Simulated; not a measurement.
**Ti₂Pd: stiffness from a series of strains**

```
CELL_PARAMETERS angstrom
-1.54500 1.54500 5.02700
1.54500 -1.54500 5.02700
1.54500 1.54500 -5.02700
ATOMIC_POSITIONS crystal
Ti 0.34000 0.34000 0.00000
Ti 0.66000 0.66000 0.00000
Pd 0.00000 0.00000 0.00000
```

Atom numbers follow the list: Ti1, Ti2, Pd3.

Conventional cell: a = 3.090 Å, b = 3.090 Å, c = 10.054 Å, α = 90.00°, β = 90.00°, γ = 90.00°. Around Ti (atom 1) lie 4 Pd at 2.71 Å and 8 Ti at 2.84 to 3.09 Å. Pd (atom 3) is surrounded by 8 Ti at 2.71 Å and 4 Pd at 3.09 Å.

The cell comes from COD entry 1522585, which wasn't checked; take it as a given geometry.

Spin polarisation is left out, and whether a magnetic state lies lower isn't shown here.

These are results of DFT, PBEsol, all-electron LAPW, scalar-relativistic, not measurements.

Numerical set-up: a Γ-centred 16×16×16 k mesh, Fermi–Dirac smearing of 0.05 eV, basis error target 0.5 meV/atom, no spin polarisation.

The strain is applied along the Cartesian axes of the cell as listed (the other components stay zero). Fractional coordinates are held (clamped ions).

σ is the change of stress from the unstrained cell, whose pressure is -3.44 GPa (positive in compression); in σ tension is positive, so slopes are stress–strain coefficients at that pressure. In a metal the k mesh adds noise.

Only quantities that a quadratic follows smoothly over the whole series are listed; rougher ones are left out.

| εxx = εyy | σzz (GPa) | σxx (GPa) |
| --- | --- | --- |
| -0.0200 | -5.49 | -6.98 |
| 0.0000 | 0.00 | 0.00 |
| 0.0100 | 2.26 | 3.05 |
| 0.0200 | 4.25 | 5.83 |

(1) Fit the series and read off the stiffness at zero strain.

(2) One run, at εxx = εyy = -0.0100, is withheld. Predict its row.

Results:

(1) Least-squares fits y = p0 + p1 x + p2 x² to the rows give σzz (GPa): p1 = 243, p2 = -1500; σxx (GPa): p1 = 320, p2 = -1400. So C13 + C23 = 243 GPa and C11 + C12 = 320 GPa, for these axes.

(2) The fits give -2.60, -3.35; the run gave -2.57, -3.34.

Run times: 5 timed runs behind this (inputs of 3 atoms) took 2.2 to 4.1 min of wall time each (median 2.6 min), on one thread of Arm Neoverse V2 or Intel Xeon Platinum 8488C (Sapphire Rapids). Launch command: `dft run input.yaml --threads 1 --pin off --max-ram 4096MiB --backend cpu --events-out ev --progress --plain --runs-dir out`. The hosts were shared, and the program was a development build.
